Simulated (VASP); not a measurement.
# AgI: electric field gradients with LDA

Crystal: AgI.

```
CELL_PARAMETERS angstrom
0.00000 3.14500 3.14500
3.14500 0.00000 3.14500
3.14500 3.14500 0.00000
ATOMIC_POSITIONS crystal
Ag 0.00000 0.00000 0.00000
I 0.50000 0.50000 0.50000
```

Measurements of this composition are mostly on another form, of space group No. 229.

The cell isn't the ideal one: volume scaled by 1.06, PAW files.

```yaml
Program: VASP 6.6.1
Task: electric field gradients
Functional: LDA
Potentials_or_basis: VASP PAW LDA potentials, release 64 (Ag, I)
Cutoff: 520 eV
k_mesh: 9 × 9 × 9
Occupations: fermi-dirac, width 0.03 eV
Spin: no spin polarisation
Dipole_correction: no
Further_INCAR_settings: ALGO = Normal; EDIFF = 1e-08; NBANDS = 16
```

```
Pressure               : -6.4 GPa
Band gap on the k mesh : 0.74 eV, indirect (least direct gap 1.83 eV)
```

Levels at points of the mesh, in eV from the valence-band top:
```tsv
k point	band 5	band 6	band 7	band 8	band 9	band 10	band 11	band 12	band 13	band 14
(0.00, 0.00, 0.00)	-2.86	-2.86	-1.10	-1.10	-1.10	0.74	8.18	8.18	8.18	9.10
```

Electric field gradients, principal values (V/Å²):
| atom | Vxx | Vyy | Vzz |
| --- | --- | --- | --- |
| 1 Ag | 0.000 | 0.000 | 0.001 |
| 2 I | 0.000 | 0.000 | 0.000 |

It took 22 s on 1 thread of Intel(R) Xeon(R) 6975P-C (Granite Rapids), with other jobs on the host, peak memory 0.18 GiB.

Caveat: spin-orbit coupling is left out, which moves the levels of the heavy elements; an odd mesh through Γ misses points on the zone boundary, where band edges often lie.
